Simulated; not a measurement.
Crystal: Ti3Si.

```
Ti Si
1.0
     0.00000    3.14436    3.14436
     3.14436    0.00000    3.14436
     3.14436    3.14436    0.00000
Ti Si
3 1
Direct
  0.00000 0.00000 0.00000
  0.25000 0.25000 0.25000
  0.75000 0.75000 0.75000
  0.50000 0.50000 0.50000
```

The cell comes from a database or a generator and needn't be the stable form of this composition.

Base run:

```yaml
Program: an electronic-structure code
Functional: PBEsol
Potentials_or_basis: all-electron LAPW, scalar-relativistic
Cutoff: 230 eV (chosen from the basis error)
Basis_error_allowed: 0.002 eV/atom
k_mesh: 7 × 7 × 7
Occupations: fermi-dirac, width 0.05 eV
Spin: no spin polarisation
```

Its results: pressure -5.0 GPa.

Task: The run is repeated on the same cell with these changes: functional from PBEsol to r2SCAN. What comes out?

Result: Pressure -2.0 GPa.

Wall-clock times with 4 atoms in the input: PBEsol band structure, 9.2 s; r2SCAN band structure, 13 s. They ran on 2 threads of Intel Xeon Platinum 8375C (Ice Lake). Each time covers all that its run computed. The hosts were shared, and the program was a development build.
